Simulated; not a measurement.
Runs of the program on EuNiGe3. The structure is tetragonal, space group I4mm (No. 107). Conventional cell: a = 4.332 Å, b = 4.332 Å, c = 9.813 Å, α = 90.00°, β = 90.00°, γ = 90.00°. Eu (site symmetry 4mm) has 12 Ge at 3.17 to 3.30 Å and 5 Ni at 3.38 to 3.42 Å as nearest neighbours. Ge (site symmetry 4mm) is surrounded by 1 Ni at 2.33 Å. Ge (site symmetry 2mm) has 2 Ni at 2.37 Å and 2 Ge at 2.70 Å as nearest neighbours. Around Ni (site symmetry 4mm) lie 5 Ge at 2.33 to 2.37 Å. The cell is a database's computed one.

```csv
level,gap on the mesh (eV),pressure (GPa),moment (μB),relaxed volume (Å³/atom),largest force (eV/Å)
BLYP,none,0.0,6.78,20.22,-
RPBE,none,0.0,6.77,(a),-
revPBE,none,0.0,6.77,19.24,0.01
LDA,none,0.0,(b),17.31,-
PBEsol,none,0.0,6.74,(c),0.01
```

Alike in all rows: task relaxation of cell and atoms; potentials or basis built-in PAW; spin collinear, ferromagnetic start; cell relaxed; k mesh 9 × 9 × 9; cutoff (eV) 420; smearing fermi-dirac 0.05 eV.

Fill in the values left out.

(a) 19.41; (b) 6.73; (c) 17.86.

Caveats: the plane-wave basis is chosen anew once the cell has moved, so the energies of steps on either side of that aren't comparable; spin-orbit coupling is left out, which moves the levels of the heavy elements; without U or exact exchange the f levels are misplaced, which can close gaps and shift moments and volumes; the PAW data sets come from PBE, with cores solved anew for the run's functional, which leaves a small shift of forces and pressure.

A k mesh can miss the band edges, and the runs leave out spin-orbit coupling on Eu, Ge.

A gap of «none» marks a metal or a gap under the smearing width.

Runs at the PBE level aren't shown here.

Wall time of the runs with 5 atoms in the input: PBEsol cell relaxation, 2.4 min; revPBE cell relaxation, 2.6 min; LDA cell relaxation, 2.9 min; RPBE cell relaxation, 3 min; BLYP cell relaxation, 3.2 min. They ran on 2 threads of Intel Xeon 6975P-C (Granite Rapids). Launch command: `dft run input.yaml --threads 2 --pin off --max-ram 5632MiB --backend cpu --events-out ev --progress --plain --runs-dir out`. The times give a sense of scale, and aren't a controlled comparison. The hosts were shared with other jobs. The program was a development build.
